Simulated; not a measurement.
# Al₂O₃: energy along a strain

Al₂O₃, C2/c, a = 8.660 Å, b = 5.690 Å, c = 5.049 Å, β = 114.2°. This isn't the usual stable structure of the compound. The program: LDA, PAW, 420 eV, Γ-centred 6×6×6 mesh on 10 atoms, Gaussian smearing 0.05 eV; no spin polarisation. Cell vectors (Å): 4.330 -2.845 0.031; 4.330 2.845 0.031; -2.105 0.000 4.589. The cell is strained by x per cent times the pattern (0 0 0 1 0 0) in the order xx yy zz yz xz xy (engineering shears), with fractional coordinates held. y is the free energy over the start, V0 = 11.344 Å³/atom. Symmetry makes y even in x.

```tsv
x (%)	y (meV/atom)
-2.00	?
-1.00	0.50
0.00	0.00
0.25	0.02
0.50	0.12
0.75	0.28
1.25	0.79
1.50	1.14
1.75	1.55
```

Fit y = c2 x² + c4 x⁴ to the other rows, get the stiffness along the pattern, and predict the missing energy.

Least squares on the rows shown. y = 0.5002 x² + 0.002172 x⁴. The clamped-ion stiffness p·C·p = 2 × 5.002 eV × 160.2 / 11.344 Å³ = 141 GPa, which is C44 in these axes. At x = -2.00 the fit asked for gives 2.04 meV/atom. The run gave 2.01 meV/atom, so the fit is 0.03 meV/atom too high, a small miss on the scale of the series.

Cost: 9 runs of about 2.4 core-minutes in all, on Oxide Virtual Turin-like Processor (Zen 5) (shared hosts).